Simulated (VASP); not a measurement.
MnPt: phonons with r2SCAN

MnPt:

```
Pt Mn
1.0
     2.83000    0.00000    0.00000
     0.00000    2.83000    0.00000
     0.00000    0.00000    3.66000
Pt Mn
1 1
Cartesian
  1.4150 1.4150 1.8300
  0.0000 0.0000 0.0000
```

```
Program                : VASP 6.6.1
Task                   : phonons
Functional             : r2SCAN
Potentials or basis    : VASP PAW PBE potentials, release 64 (Pt, Mn_pv)
Cutoff                 : 600 eV
k mesh                 : 7 × 7 × 5
Occupations            : methfessel-paxton, width 0.1 eV
Spin                   : collinear spin, ferromagnetic start
Starting moments       : [0.0, 4.0] μB
Further INCAR settings : ALGO = Normal; EDIFF = 1e-08; IBRION = 6; POTIM = 0.015; NSW = 1
```

```
Relaxed volume                                          : 15.04 Å³/atom
Relaxed cell                                            : a = 2.948 Å, b = 2.948 Å, c = 3.461 Å, α = 90.00°, β = 90.00°, γ = 90.00°
Space group after relaxing (to 0.05 Å)                  : P4/mmm (No. 123)
Net moment                                              : 4.49 μB per cell
Site moments                                            : Pt +0.30; Mn +4.08 μB
Valence electrons inside the program's atomic spheres   : Pt 9.36; Mn 11.48
Highest phonon frequency at Γ, LO-TO splitting left out : 213 cm⁻¹
```

Step by step:
```csv
step,energy change (eV),largest force (eV/Å),pressure (GPa),volume (Å³)
1,0.0000,0.0000,5.61,29.31
2,-0.0231,0.0000,-7.55,31.52
3,-0.0388,0.0000,-2.99,30.63
4,-0.0754,0.0000,-1.21,30.30
5,-0.0791,0.0000,-0.50,30.17
6,-0.0792,0.0000,-0.37,30.15
7,-0.0792,0.0000,-0.31,30.14
8,-0.0792,0.0000,0.43,30.02
9,-0.0793,0.0000,0.15,30.06
10,-0.0793,0.0000,0.04,30.08
11,-0.0793,0.0000,0.02,30.08
12,-0.0793,0.0000,0.01,30.09
```

Final structure:
```cif
data_structure
_symmetry_space_group_name_H-M 'P 1'
_symmetry_Int_Tables_number 1
_cell_length_a 2.9483
_cell_length_b 2.9483
_cell_length_c 3.4612
_cell_angle_alpha 90.000
_cell_angle_beta 90.000
_cell_angle_gamma 90.000
_cell_volume 30.09
loop_
_atom_site_label
_atom_site_type_symbol
_atom_site_fract_x
_atom_site_fract_y
_atom_site_fract_z
_atom_site_occupancy
Pt1 Pt 0.50000 0.50000 0.50000 1
Mn1 Mn 0.00000 0.00000 0.00000 1
```

Phonon frequencies in cm⁻¹ (negative: imaginary):
```csv
q point,frequencies
"(0.000, 0.000, 0.000)",-5 -5 -2 174 174 213
```

Wall time 13 min on 1 thread of Intel(R) Xeon(R) 6975P-C (Granite Rapids), with other jobs on the host, peak memory 0.25 GiB.

Caveat: the PAW data sets were made with another functional, which shifts forces and pressure a little. The run has no spin-orbit coupling, so splittings on Pt are missing.
